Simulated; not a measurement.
# TaCo3: relaxing the structure by PAW and LAPW

Aim: relax TaCo3 (cell and atoms relaxed from the given volume) with PAW and LAPW. Both runs start alike, so that frozen cores can be judged against all electrons.

Method: DFT PBE, scalar-relativistic.

## 1. The starting structure

The structure is cubic, space group Pm-3m (No. 221). The conventional cell has a = 3.670 Å, b = 3.670 Å, c = 3.670 Å, α = 90.00°, β = 90.00°, γ = 90.00°. Around Ta (site symmetry m-3m) lie 12 Co at 2.60 Å. Around Co (site symmetry 4/mmm) lie 4 Ta at 2.60 Å and 8 Co at 2.60 Å.

Coordinates:

```cif
data_structure
_symmetry_space_group_name_H-M 'Pm-3m'
_symmetry_Int_Tables_number 221
_cell_length_a 3.6700
_cell_length_b 3.6700
_cell_length_c 3.6700
_cell_angle_alpha 90.000
_cell_angle_beta 90.000
_cell_angle_gamma 90.000
_cell_volume 49.43
loop_
_atom_site_label
_atom_site_type_symbol
_atom_site_symmetry_multiplicity
_atom_site_Wyckoff_symbol
_atom_site_fract_x
_atom_site_fract_y
_atom_site_fract_z
_atom_site_occupancy
Ta1 Ta 1 a 0.00000 0.00000 0.00000 1
Co1 Co 3 c 0.00000 0.50000 0.50000 1
```

The file gives the conventional cell by its symmetry; the runs use the cell typed in the input.

The geometry is a database entry used as it stands. It may stem from high pressure or temperature, or be incomplete, so it serves as a test cell.

Atoms are numbered in the order of the input: Ta1, Co2, Co3, Co4.

## 2. PAW on the default files

Input file input.yaml:

```yaml
crystal:
  lattice:
    - [3.67, 0.0, 0.0]
    - [0.0, 3.67, 0.0]
    - [0.0, 0.0, 3.67]
  atoms:
    - { symbol: Ta, position: [0.0, 0.0, 0.0] }
    - { symbol: Co, position: [0.0, 0.5, 0.5], spin: 2.0 }
    - { symbol: Co, position: [0.5, 0.0, 0.5], spin: 2.0 }
    - { symbol: Co, position: [0.5, 0.5, 0.0], spin: 2.0 }
magnetization:
  spin_polarized: true
kpoints:
  mp_grid: { grid: [9, 9, 9] }
scf:
  occupations: { method: fermi_dirac, width: 0.05 }
hamiltonian:
  xc: pbe
  pseudopotentials: { kind: paw }
output:
  forces: true
  stress: true
  efg: { contact_densities: true }
relax:
  f_tol: 0.005
  max_steps: 80
  cell: {}
```

Command:

```bash
$ dft run input.yaml --threads 1 --pin off --max-ram 6144MiB --backend cpu --events-out ev --progress --plain --runs-dir out
```

The program printed, cut to the lines that bear on the results:

```text
Ta: output.efg is read without spin–orbit coupling, which moves field gradients at and beside such atoms by some per cent and up to a factor of two; PAW files take it under magnetization.noncollinear and magnetization.spin_orbit
[...]
Pseudopotentials: kind: paw
Pseudopotential: Ta, paw, valence charge 13, recommended cutoff 420 eV (normal)
Pseudopotential: Co, paw, valence charge 17, recommended cutoff 420 eV (normal)
Functional definition: PBE
[...]
Crystal: 4 atoms, lattice volume = 49.431 Å³
Basis set: ecut = 420 eV, 949 PW (Γ), exchange–correlation on 50×50×50 points (8 copies of the dense FFT grid, shifted against one another)
Bands: 42, of which v1, the nominal top of the filled ones, is band 32 counted from 1 (31 counted from 0)
Symmetry: 48 space group operations
Space group: Pm-3m (ITA 221), of the structure as read, at distance tolerance 3.7e-5 Å
Magnetic group: BNS 221.92 (UNI 1594), of the structure as read, at distance tolerance 3.7e-5 Å
k-points: 35 of 729
[...]
Starting moments: Σ|m| = 6 μB on 3 of 4 sites
[...]
SCF iter   1: F=—  HF=-25309.221112 eV  |F-HF|=—  |Δ(HF+E_count)|=         —  Δρ=8.66e-2 (↑8.66e-2 ↓4.23e-2)  dr2=3.99e0  dr2_m=5.46e-1  M=3.993 μB ∫|m|=5.093 μB  β_m=0.30  ethr=3.10e-3  ⟨swp⟩=5.5  Hψ=9425  notcnv=0
[...]
spin=Collinear: Kerker preconditioning applied to the charge; magnetization (m = ρ↑ − ρ↓) channel mixes plain (no charge-response kernel on spin).
[...]
SCF iter  29: F=-25311.651077 eV  HF=-25311.651077 eV  |F-HF|=7.64e-9  |Δ(HF+E_count)|=   2.21e-9  Δρ=2.34e-6 (↑1.81e-6 ↓2.34e-6)  dr2=8.59e-9  dr2_m=3.73e-11  M=-0.000 μB ∫|m|=0.000 μB  ethr=1.22e-11  ⟨swp⟩=1.5  Hψ=7268  notcnv=0
at 10 of the mixer's solves, the last at iteration 19, it left a direction of its history that read negative out of its fit and stepped the other way along it
WARN: the starting moments were not kept: the SCF closed with an absolute magnetisation of 8.1e-5 μB, where they sum to 6 μB in size (3 sites). That is at most 0.1 of that sum. Measured as dr2_m measures the in/out step, that magnetisation stands 3.9e-9 eV from none, at or under the [...]
[...]
```

## 3. The log goes on: cell and atoms relaxed from 1.0 times the given volume

The log, continued, cut to the lines that bear on the results:

```text
relax step   1: F+E_penalty+E_count = -25311.65107673 eV  Δ(F+E_penalty+E_count) = +0.000e0 eV  max|allowed force component| = 1.110e-28 eV/Å  Δτ_max = 0.0000 Å  P = -6.597 GPa  Ω = 49.431 Å³  (29 SCF iters, dr2 threshold 1.00e-7 eV, accepted)
[...]
relax step   2: F+E_penalty+E_count = -25311.68136417 eV  Δ(F+E_penalty+E_count) = -3.029e-2 eV  max|allowed force component| = 1.488e-28 eV/Å  Δτ_max = 0.0000 Å  P = +0.035 GPa  Ω = 48.043 Å³  energy of the carried Pulay correction = +1.127e-3 eV  (11 SCF iters, dr2 threshold 4.00e-7 eV, accepted)
[...]
relax step   3: F+E_penalty+E_count = -25311.68039351 eV  Δ(F+E_penalty+E_count) = +9.707e-4 eV  max|allowed force component| = 9.624e-29 eV/Å  Δτ_max = 0.0000 Å  P = +0.007 GPa  Ω = 48.043 Å³  stress off target by 7.11e-3 GPa  SCF on the basis re-selected at this cell (its energy is not [...]
SCF converged after 12 iterations
[...]
  atom   4  Co V_zz =    +0.332693   η = 0.0000   by run symmetry: allowed
            electrostatic potential = -3396.371197 V   contact ρ = 114697.918988 e/Å³   contact ρ_s (e/Å³): all electrons -0.000001, valence +0.000000
--- Relaxed structure (2 steps of the walk, 2 accepted, 1 SCFs on fresh bases) ---
  F+E_penalty+E_count = -25311.68039351 eV   max|allowed force component| = 9.624e-29 eV/Å   (the final SCF, on the basis selected at the relaxed cell)
  cell:  # Å, volume = 48.0432 Å³
    - [3.63533183107555, 3.209883240645393e-35, 1.2839532962581572e-34]
    - [3.209883240645393e-35, 3.63533183107555, 0.0]
    - [6.419766481290786e-35, 0.0, 3.63533183107555]
  atoms:
    - { symbol: Ta, position: [-5.466422412543244e-37, 1.5203487334885895e-36, -4.099816809407433e-37] }
    - { symbol: Co, position: [-5.466422412543258e-37, 0.49999999999999994, 0.49999999999999994] }
    - { symbol: Co, position: [0.49999999999999994, -1.1957799027438398e-37, 0.49999999999999994] }
    - { symbol: Co, position: [0.49999999999999994, 0.49999999999999994, 4.0998168094073936e-37] }
```

It took 69 s on 1 thread of Intel Xeon Platinum 8259CL at 2.50GHz (Skylake/Cascade Lake), shared host; peak memory 0.56 GiB.

The steps of the relaxation:

```
step  energy from step 1 (eV/cell)  largest force component (eV/Å)  pressure (GPa)  volume (Å³)
   1                        0.0000                          0.0000           -6.60        49.43
   2                       -0.0303                          0.0000            0.03        48.04
   3                       -0.0293                          0.0000            0.01        48.04
```

Step 1 is the start. Step 3 repeats the geometry before on a plane-wave basis chosen anew for that cell, so the energy can jump there without any move; the table keeps such jumps.

| input's cell | before | after | change |
| --- | --- | --- | --- |
| a (Å) | 3.670 | 3.635 | -0.9 % |
| b (Å) | 3.670 | 3.635 | -0.9 % |
| c (Å) | 3.670 | 3.635 | -0.9 % |
| volume (Å³/atom) | 12.36 | 12.01 | -2.8 % |

## 4. LAPW, all electrons

Edit input.yaml of step 2 so:

```diff
@@ -18,3 +18,3 @@
   xc: pbe
-  pseudopotentials: { kind: paw }
+  pseudopotentials: { kind: all_electron, lapw: { basis_error: 0.001 } }
 output:
@@ -22,3 +22,2 @@
   stress: true
-  efg: { contact_densities: true }
 relax:
```

Command:

```bash
$ dft run input.yaml --threads 1 --pin off --max-ram 6144MiB --backend cpu --events-out ev --progress --plain --runs-dir out
```

The program printed, cut to the lines that bear on the results:

```text
[...]
LAPW: plane waves up to 9.315 Å⁻¹, error target 1.0e-3 eV per atom; small_component_spin mean_spin; Co in spheres of 1.208 Å, 17 of its electrons in bands, Dirac shells []; Ta in spheres of 1.309 Å, 43 of its electrons in bands, Dirac shells []
[...]
Pseudopotentials: kind: all_electron
Pseudopotential: Ta, LAPW, valence charge 43, Koelling and Harmon's equation, gaussian nucleus
Pseudopotential: Co, LAPW, valence charge 17, Koelling and Harmon's equation, gaussian nucleus
[... 1 set-up line as earlier in the session ...]
[...]
Crystal: 4 atoms, lattice volume = 49.431 Å³
Basis set: ecut = 330.5864171525081 eV, 691 PW (Γ), exchange–correlation at level 2
Bands: 60, of which v1, the nominal top of the filled ones, is band 47 counted from 1 (46 counted from 0)
[... 2 set-up lines as earlier in the session ...]
Magnetic group: BNS 221.92 (UNI 1594), of the structure as read, at distance tolerance 3.7e-5 Å
k-points: 35 of 729
[...]
Starting moments: Σ|m| = 6 μB on 3 of 4 sites
[...]
SCF iter   1: F=—  HF=-538322.025507 eV  |F-HF|=—  |Δ(HF+E_count)|=         —  Δρ=5.22e-2 (↑4.35e-2 ↓5.22e-2)  dr2=2.57e0  dr2_m=7.41e-1  M=2.402 μB ∫|m|=4.245 μB  β_m=0.30  ethr=2.74e-3  ⟨swp⟩=2.0  Hψ=25952  notcnv=0
[...]
spin=Collinear: Kerker preconditioning applied to the charge; magnetization (m = ρ↑ − ρ↓) channel mixes plain (no charge-response kernel on spin).
[...]
the basis was enlarged: its passes take 1.2 MiB over the memory plan, 2 of 2 planned eigensolver slots
[...]
SCF iter  25: F=-538322.781084 eV  HF=-538322.781084 eV  |F-HF|=6.98e-10  |Δ(HF+E_count)|=  1.16e-10  Δρ=3.86e-7 (↑3.81e-7 ↓3.86e-7)  dr2=3.59e-10  dr2_m=2.34e-13  M=0.000 μB ∫|m|=0.000 μB  ethr=1.42e-11 (applied; sched 1.00e-12)  ⟨swp⟩=2.0  Hψ=11946  notcnv=0
at 5 of the mixer's solves, the last at iteration 15, it left a direction of its history that read negative out of its fit and stepped the other way along it
```

## 5. More of the same log: cell and atoms relaxed from 1.0 times the given volume, LAPW in place of PAW files

The log, continued, cut to the lines that bear on the results:

```text
WARN: the starting moments were not kept: the SCF closed with an absolute magnetisation of 8.6e-6 μB, where they sum to 6 μB in size (3 sites). That is at most 0.1 of that sum. Measured as dr2_m measures the in/out step, that magnetisation stands 5.3e-12 eV from none, at or under the [...]
relax step   1: F+E_penalty+E_count = -538322.78108368 eV  Δ(F+E_penalty+E_count) = +0.000e0 eV  max|allowed force component| = 5.078e-30 eV/Å  Δτ_max = 0.0000 Å  P = -6.544 GPa  Ω = 49.431 Å³  (25 SCF iters, accepted)
[...]
relax step   2: F+E_penalty+E_count = -538322.80998761 eV  Δ(F+E_penalty+E_count) = -2.890e-2 eV  max|allowed force component| = 3.575e-31 eV/Å  Δτ_max = 0.0000 Å  P = -0.013 GPa  Ω = 48.054 Å³  (9 SCF iters, accepted)
[...]
  atom   2  Co     0.00000000     0.00000000     0.00000000
  atom   3  Co    -0.00000000     0.00000000     0.00000000
  atom   4  Co    -0.00000000     0.00000000     0.00000000
[...]
--- Stress (GPa, compression-positive) ---
       -0.013254       0.000000       0.000000
        0.000000      -0.013254      -0.000000
        0.000000      -0.000000      -0.013254
  P = ⅓ Tr σ = -0.0133 GPa (-0.133 kbar)
--- Relaxed structure (2 steps of the walk, 2 accepted, 1 SCFs on fresh bases) ---
  F+E_penalty+E_count = -538322.80998829 eV   max|allowed force component| = 3.698e-31 eV/Å   (the final SCF, on the basis selected at the relaxed cell)
  cell:  # Å, volume = 48.0542 Å³
    - [3.6356086038874182, -4.975319023000359e-34, 3.851859888774472e-34]
    - [-4.975319023000359e-34, 3.6356086038874182, -6.419766481290786e-35]
    - [3.851859888774472e-34, -6.419766481290786e-35, 3.6356086038874182]
  atoms:
    - { symbol: Ta, position: [-1.639926723762973e-36, 1.5203487334885898e-36, -4.099816809407433e-37] }
    - { symbol: Co, position: [2.7332112062716064e-36, 0.5, 0.5] }
    - { symbol: Co, position: [0.5, -1.1957799027439935e-37, 0.5] }
    - { symbol: Co, position: [0.5, 0.5, 4.099816809407313e-37] }
```

It took 6.8 min on 1 thread of Intel Xeon Platinum 8259CL at 2.50GHz (Skylake/Cascade Lake), shared host; peak memory 0.9 GiB.

The steps of the relaxation:

```
step  energy from step 1 (eV/cell)  largest force component (eV/Å)  pressure (GPa)  volume (Å³)
   1                        0.0000                          0.0000           -6.54        49.43
   2                       -0.0289                          0.0000           -0.01        48.05
   3                       -0.0289                          0.0000           -0.01        48.05
```

Step 1 is the start. Step 3 repeats the geometry before on a plane-wave basis chosen anew for that cell, so the energy can jump there without any move; the table keeps such jumps.

| input's cell | before | after | change |
| --- | --- | --- | --- |
| a (Å) | 3.670 | 3.636 | -0.9 % |
| b (Å) | 3.670 | 3.636 | -0.9 % |
| c (Å) | 3.670 | 3.636 | -0.9 % |
| volume (Å³/atom) | 12.36 | 12.01 | -2.8 % |

## 6. Summary of results

```
            quantity                                                                      value
           PAW: cell  a = 3.635 Å, b = 3.635 Å, c = 3.635 Å, α = 90.00°, β = 90.00°, γ = 90.00°
         PAW: volume                                                             12.011 Å³/atom
  PAW: energy gained                                                               7.6 meV/atom
 PAW: accepted moves                                                                          1
    PAW: space group                                                              Pm-3m → Pm-3m
          LAPW: cell  a = 3.636 Å, b = 3.636 Å, c = 3.636 Å, α = 90.00°, β = 90.00°, γ = 90.00°
        LAPW: volume                                                             12.014 Å³/atom
 LAPW: energy gained                                                               7.2 meV/atom
LAPW: accepted moves                                                                          1
   LAPW: space group                                                              Pm-3m → Pm-3m
```

**Reading.** By PAW the volume changes by -2.8 % in 1 moves, and the energy falls by 7.6 meV/atom. PAW's final volume lies -0.02 % from LAPW's, and its energy gain differs from LAPW's by +0.3 meV/atom. LAPW took about 6 times as long as PAW (6.8 min against 69 s, on a shared host and with the outputs that each input asks for).
